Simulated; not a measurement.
The cell is LaN (started from an entry of an open crystallographic database); cell and atoms were relaxed with r2SCAN. It is cubic, Fm-3m (No. 225); conventional cell a = 5.306 Å, 18.67 Å³ an atom. La is surrounded by 6 N at 2.65 Å; N is surrounded by 6 La at 2.65 Å.

```cif
data_structure
_symmetry_space_group_name_H-M 'Fm-3m'
_symmetry_Int_Tables_number 225
_cell_length_a 5.3055
_cell_length_b 5.3055
_cell_length_c 5.3055
_cell_angle_alpha 90.000
_cell_angle_beta 90.000
_cell_angle_gamma 90.000
_cell_volume 149.34
loop_
_atom_site_label
_atom_site_type_symbol
_atom_site_symmetry_multiplicity
_atom_site_Wyckoff_symbol
_atom_site_fract_x
_atom_site_fract_y
_atom_site_fract_z
_atom_site_occupancy
La1 La 4 a 0.00000 0.00000 0.00000 1
N1 N 4 b 0.50000 0.00000 0.00000 1
```

4 runs of a plane-wave code on this cell differ in the functional (and in the settings that go with it). Levels are in eV from each run's valence top; v1 is the last filled band, c1 the first empty one.

Run A, mean stress -1.3 GPa (compression positive):

| point | v5 | v3 | v1 | c1 | c2 | c3 |
| --- | --- | --- | --- | --- | --- | --- |
| Γ | -15.30 | -0.29 | -0.29 | 3.81 | 3.81 | 3.81 |
| X | -15.90 | -0.04 | 0.00 | 0.79 | 6.34 | 6.35 |
| U | -15.74 | -1.49 | -0.31 | 2.71 | 5.69 | 6.11 |
| L | -15.43 | -3.29 | -2.18 | 5.53 | 6.15 | 6.15 |

Run B, mean stress -6.4 GPa (compression positive):

| point | v5 | v3 | v1 | c1 | c2 | c3 |
| --- | --- | --- | --- | --- | --- | --- |
| Γ | -14.17 | -0.43 | -0.43 | 2.75 | 2.75 | 2.75 |
| X | -14.74 | -0.15 | -0.08 | 0.04 | 3.56 | 3.63 |
| U | -14.59 | -1.45 | -0.26 | 1.59 | 3.41 | 3.48 |
| L | -14.31 | -3.09 | -2.03 | 3.20 | 3.45 | 3.45 |

Run C, mean stress 0.0 GPa (compression positive):

| point | v5 | v3 | v1 | c1 | c2 | c3 |
| --- | --- | --- | --- | --- | --- | --- |
| Γ | -14.91 | -0.48 | -0.48 | 3.05 | 3.05 | 3.05 |
| X | -15.47 | -0.19 | 0.00 | 0.20 | 4.11 | 4.20 |
| U | -15.32 | -1.48 | -0.30 | 1.91 | 3.93 | 4.02 |
| L | -15.03 | -3.07 | -2.15 | 3.72 | 3.99 | 3.99 |

Run D, mean stress -1.2 GPa (compression positive):

| point | v5 | v3 | v1 | c1 | c2 | c3 |
| --- | --- | --- | --- | --- | --- | --- |
| Γ | -15.33 | -0.26 | -0.26 | 4.55 | 4.55 | 4.55 |
| X | -15.94 | 0.00 | 0.00 | 1.47 | 7.12 | 7.14 |
| U | -15.77 | -1.51 | -0.31 | 3.45 | 6.47 | 6.89 |
| L | -15.46 | -3.33 | -2.20 | 6.30 | 6.93 | 6.93 |

Question: Match the runs to LDA, r2SCAN, HSE06, PBE0.

Answer: A is HSE06, B is LDA, C is r2SCAN, D is PBE0. In order of the gap: LDA none (overlap 0.04), r2SCAN 0.20, HSE06 0.79, PBE0 1.47 eV. The stress vanishes for r2SCAN, which relaxed the cell.

Spin-unpolarised throughout; all numbers are computed.

The runs are scalar-relativistic, without spin-orbit coupling.

The program warns that its thresholds are loose for a hybrid's stress.

Gaps or overlaps of about a tenth of an eV are at the limit of these meshes: between the points read a gap can be smaller or closed.

The meshes of the hybrids are coarse, so their gaps aren't converged to the digits shown.

Wall time of the runs with 2 atoms in the input: LDA single point, 1.8 s; PBE band structure, 1.9 s; r2SCAN single point, 3.5 s; PBE relaxation, 5.3 s; r2SCAN relaxation, 9.4 s; HSE06 single point, 1.7 min; PBE0 single point, 1.7 min. They ran on 2 threads of Arm Neoverse N1. Launch command: `dft run input.yaml --threads 2 --pin off --max-ram 2211MiB --backend cpu --events-out ev --progress --plain --runs-dir out`. Each time covers all that its run computed. The hosts were shared, so the times are rough. The program was a development build.
